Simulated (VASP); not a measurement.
# LiTaO3 (R3c) in VASP: relaxation of cell and atoms with PBE+D3(BJ)

Aim: the relaxation of cell and atoms of LiTaO3 with PBE+D3(BJ).

All numbers are computed with VASP 6.6.1; they aren't measurements. Logs are shortened: lines on timing, memory, paths and dates and some standing lists are left out, and cuts for length are marked.

## 1. The crystal as given

It takes space group R3c (No. 161, trigonal). The conventional cell has a = 5.139 Å, b = 5.139 Å, c = 13.823 Å, α = 90.00°, β = 90.00°, γ = 120.00°. Li (site symmetry 3) has 6 O at 2.02 to 2.29 Å as nearest neighbours. Ta (site symmetry 3) has 6 O at 1.93 to 2.07 Å as nearest neighbours. Around O (site symmetry 1) lie 2 Ta at 1.93 to 2.07 Å and 1 Li at 2.02 Å.

## 2. Relaxation of cell and atoms, PBE+D3(BJ)

Contents of INCAR:

```
SYSTEM = LiTaO3
PREC = Accurate ; ENCUT = 600
EDIFF = 1E-7 ; ISMEAR = 0
SIGMA = 0.03 ; LREAL = .False.
LASPH = .True. ; NELM = 80
ALGO = Normal ; ISIF = 3
LWAVE = .False. ; LCHARG = .False.
GGA = PE ; IVDW = 12
IBRION = 2 ; NSW = 90
EDIFFG = -0.005 ; KPAR = 4
```

Contents of KPOINTS:

```
regular mesh
0
Gamma
  6 6 6
  0 0 0
```

Contents of POSCAR:

```
LiTaO3                                  
1.0
    2.5697225696      1.4836300173      4.6075409875
   -2.5697225696      1.4836300173      4.6075409875
   -0.0000000000     -2.9672600346      4.6075409875
  Li              Ta              O             
     2     2     6
Direct
     0.2825496325533446    0.2825496325533446    0.2825496325533446
     0.7825496325533446    0.7825496325533446    0.7825496325533446
     0.9998130487335327    0.9998130487335327    0.9998130487335327
     0.4998130487335328    0.4998130487335328    0.4998130487335328
     0.1133405557340037    0.3698027993064953    0.7255939636726266
     0.7255939636726266    0.1133405557340037    0.3698027993064953
     0.3698027993064953    0.7255939636726266    0.1133405557340037
     0.2255939636726265    0.8698027993064952    0.6133405557340037
     0.8698027993064953    0.6133405557340037    0.2255939636726265
     0.6133405557340037    0.2255939636726266    0.8698027993064952
```

Potentials or basis: VASP PAW PBE potentials, release 64 (Li_sv, Ta_pv, O).

Command:

```console
$ cat potpaw_PBE.64/Li_sv/POTCAR potpaw_PBE.64/Ta_pv/POTCAR potpaw_PBE.64/O/POTCAR > POTCAR
$ mpirun -np 4 vasp_std > vasp.out
```

OUTCAR:

```text
SYSTEM = LiTaO3
   PREC = Accurate
   ENCUT = 600
   EDIFF = 1E-7
   ISMEAR = 0
   LREAL = .False.
   LASPH = .True.
   NELM = 80
   ISIF = 3
   GGA = PE
   IVDW = 12
   IBRION = 2
   NSW = 90
   EDIFFG = -0.005
 IVDW          = 12

 ion  position               nearest neighbor table
   1  0.283  0.283  0.283-   8 2.02  10 2.02   9 2.02   4 3.00   3 3.05   3 3.05   3 3.05
   2  0.783  0.783  0.783-   7 2.02   6 2.02   5 2.02   3 3.00   4 3.05   4 3.05   4 3.05
   3  1.000  1.000  1.000-   5 1.93   6 1.93   7 1.93   9 2.07   8 2.07  10 2.07   2 3.00   1 3.05
                             1 3.05   1 3.05
   4  0.500  0.500  0.500-   9 1.93  10 1.93   8 1.93   5 2.07   7 2.07   6 2.07   1 3.00   2 3.05
                             2 3.05   2 3.05
   5  0.113  0.370  0.726-   3 1.93   2 2.02   4 2.07
   6  0.726  0.113  0.370-   3 1.93   2 2.02   4 2.07
   7  0.370  0.726  0.113-   3 1.93   2 2.02   4 2.07
   8  0.226  0.870  0.613-   4 1.93   1 2.02   3 2.07
   9  0.870  0.613  0.226-   4 1.93   1 2.02   3 2.07
  10  0.613  0.226  0.870-   4 1.93   1 2.02   3 2.07

  LATTYP: Found a trigonal (rhomboedric) cell.
 ALAT       =     5.4803344847
 COS(alpha) =     0.5602677260

  Lattice vectors:

 A1 = (   2.5697225696,   1.4836300173,   4.6075409875)
 A2 = (  -2.5697225696,   1.4836300173,   4.6075409875)
 A3 = (   0.0000000000,  -2.9672600346,   4.6075409875)

Analysis of symmetry for initial positions (statically):
=====================================================================
 Subroutine PRICEL returns:
 Original cell was already a primitive cell.

 Routine SETGRP: Setting up the symmetry group for a
 trigonal (rhombohedral) supercell.

 Subroutine GETGRP returns: Found  6 space group operations
 (whereof  3 operations were pure point group operations)
 out of a pool of 12 trial point group operations.

The static configuration has the point symmetry C_3 .
 The point group associated with its full space group is C_3v.

Analysis of symmetry for dynamics (positions and initial velocities):
=====================================================================
 Subroutine PRICEL returns:
 Original cell was already a primitive cell.

 Routine SETGRP: Setting up the symmetry group for a
 trigonal (rhombohedral) supercell.

 Subroutine GETGRP returns: Found  6 space group operations
 (whereof  3 operations were pure point group operations)
 out of a pool of 12 trial point group operations.

The dynamic configuration has the point symmetry C_3 .
 The point group associated with its full space group is C_3v.

 Subroutine INISYM returns: Found  6 space group operations
 (whereof  3 operations are pure point group operations),
 and found     1 'primitive' translations

----------------------------------------------------------------------------------------

                                     Primitive cell

[... 98 lines left out ...]
   ISTART =      0    job   : 0-new  1-cont  2-samecut
   ICHARG =      2    charge: 1-file 2-atom 10-const
   ISPIN  =      1    spin polarized calculation?
   LNONCOLLINEAR =      F non collinear calculations
   LSORBIT =      F    spin-orbit coupling
   LASPH  =      T    aspherical Exc in radial PAW
   ENCUT  =  600.0 eV  44.10 Ry    6.64 a.u.  10.95 10.95 10.95*2*pi/ulx,y,z
   NELM   =     80;   NELMIN=  2; NELMDL= -5     # of ELM steps
   EDIFF  = 0.1E-06   stopping-criterion for ELM
   LREAL  =      F    real-space projection
   EDIFFG = -.5E-02   stopping-criterion for IOM
   NSW    =     90    number of steps for IOM
   IBRION =      2    ionic relax: 0-MD 1-quasi-New 2-CG
   NFREE  =      1    steps in history (QN), initial steepest desc. (CG)
   ISIF   =      3    stress and relaxation
   ISYM   =      2    0-nonsym 1-usesym 2-fastsym
   POTIM  = 0.5000    time-step for ionic-motion
   TEBEG  =    0.0;   TEEND  =   0.0 temperature during run
   PSTRESS=    0.0 pullay stress
   NELECT =      64.0000    total number of electrons
   NUPDOWN=      -1.0000    fix difference up-down
   EMIN   =  10.00;   EMAX   =-10.00  energy-range for DOS
   EFERMI =   0.00;   METHOD = LEGACY
   ISMEAR =     0;   SIGMA  =   0.03  broadening in eV -4-tet -1-fermi 0-gaus
   EFERMI_NEDOS =   21; number of points for ismear=-14 and -15
   IALGO  =     38    algorithm
   IMIX   =      4    mixing-type and parameters
     AMIX     =   0.40;   BMIX     =  1.00
     AMIX_MAG =   1.60;   BMIX_MAG =  1.00
  volume/ion in A,a.u.               =      10.54        71.13
  Fermi-wavevector in a.u.,A,eV,Ry     =   1.386301  2.619728 26.148073  1.921829
  Thomas-Fermi vector in A             =   2.510629
   LORBIT       =      0    0 simple, 1 ext, 2 COOP (PROOUT), +10 PAW based schemes
   GGA     = PE    functional components
   LHFCALC =     F    Hartree Fock is set to
   AEXX    =    0.0000 exact exchange contribution
   IVDW    =    12    specifies the selected vdW correction
   LEPSILON=     F    determine dielectric tensor
   LRPA    =     F    only Hartree local field effects (RPA)
 conjugate gradient relaxation of ions
 non-spin polarized calculation
 Gauss-broadening in eV      SIGMA  =   0.03
  energy-cutoff  :      600.00
  volume of cell :      105.40
 maximum number of plane-waves:      3541
 NGX is ok and might be reduce to    48
   NGX = 21   NGY = 21   NGZ = 21

--------------------------------------- Ionic step        1  -------------------------------------------

 number of electron      64.0000002 magnetization

 Free energy of the ion-electron system (eV)
  ---------------------------------------------------
  ext. energy  EPLUGINS =         0.00000000
  ---------------------------------------------------
  free energy    TOTEN  =       -84.36290475 eV

  energy without entropy =      -84.36290475  energy(sigma->0) =      -84.36290475

------------------------ aborting loop because EDIFF is reached ----------------------------------------

 Edisp (eV)   -2.21565

 E8    (eV) :    -0.9127
[... 183 lines left out ...]
--------------------------------------- Ionic step        5  -------------------------------------------

 number of electron      64.0000002 magnetization

 Free energy of the ion-electron system (eV)
  ---------------------------------------------------
  ext. energy  EPLUGINS =         0.00000000
  ---------------------------------------------------
  free energy    TOTEN  =       -84.36328109 eV

  energy without entropy =      -84.36328109  energy(sigma->0) =      -84.36328109

 E-fermi :   1.9974     XC(G=0): -10.8897

 val. band max:        1.7711256568   @ k =   0.1667   0.1667   0.1667
 cond. band min:       5.5643936943   @ k =   0.0000   0.0000   0.0000
 fundamental gap:      3.7932680375
 Fermi energy:         1.9974047361

 k-point     1 :       0.0000    0.0000    0.0000
  band No.  band energies     occupation
      1     -40.7841      2.00000
      2     -40.7811      2.00000
      3     -31.9542      2.00000
      4     -31.9542      2.00000
      5     -31.9274      2.00000
      6     -31.8437      2.00000
[... 973 lines left out ...]
     37       7.5945      0.00000
     38       7.8358      0.00000

 [... further k-points ...]

------------------------ aborting loop because EDIFF is reached ----------------------------------------

 Edisp (eV)   -2.21532

 E8    (eV) :    -0.9126
[... 33 lines left out ...]
  FREE ENERGIE OF THE ION-ELECTRON SYSTEM (eV)
  ---------------------------------------------------
  free  energy   TOTEN  =       -86.5785997609 eV

  energy  without entropy=      -86.5785997609  energy(sigma->0) =      -86.57859976

 reached required accuracy - stopping structural energy minimisation
```

It took 4 min on 4 MPI ranks of AMD EPYC 7R13 (Zen 3), shared host; peak memory 0.41 GiB.

What came out:

| Property | Result |
| --- | --- |
| Free energy | -86.5786 eV |
| Relaxed volume | 10.54 Å³/atom |
| Relaxed cell | a = 5.482 Å, b = 5.482 Å, c = 5.482 Å, α = 55.89°, β = 55.89°, γ = 55.89° |
| Space group after relaxing (to 0.05 Å) | R3c (No. 161) |
| Energy gained by relaxing | 0.0 meV/atom |
| Ionic steps | 5 |
| Pressure after relaxing | 0.0 GPa |
| Largest force after relaxing | 0.005 eV/Å |
| Band gap on the k mesh | 3.79 eV, indirect (least direct gap 3.82 eV) |
| Dispersion energy per atom | -0.222 eV |

Forces in eV/Å, atoms in the order of the input:
```
Li   0.000  0.000  0.005
Li   0.000  0.000  0.005
Ta   0.000  0.000 -0.003
Ta   0.000  0.000 -0.003
O    0.000  0.002  0.000
O   -0.002 -0.001  0.000
O    0.002 -0.001  0.000
O   -0.002 -0.001  0.000
O    0.000  0.002  0.000
O    0.002 -0.001  0.000
```

Final structure:
```
CELL_PARAMETERS angstrom
2.56913 1.48329 4.61035
-2.56913 1.48329 4.61035
0.00000 -2.96657 4.61035
ATOMIC_POSITIONS crystal
Li 0.28261 0.28261 0.28261
Li 0.78261 0.78261 0.78261
Ta 0.99977 0.99977 0.99977
Ta 0.49977 0.49977 0.49977
O 0.11333 0.36966 0.72572
O 0.72572 0.11333 0.36966
O 0.36966 0.72572 0.11333
O 0.22572 0.86966 0.61333
O 0.86966 0.61333 0.22572
O 0.61333 0.22572 0.86966
```

Caveat: the cutoff is under 1.25 times the usual one of these potentials, so pressure, stress and relaxed cells hold a basis-set (Pulay) error; spin-orbit coupling is left out, which moves the levels of the heavy elements.
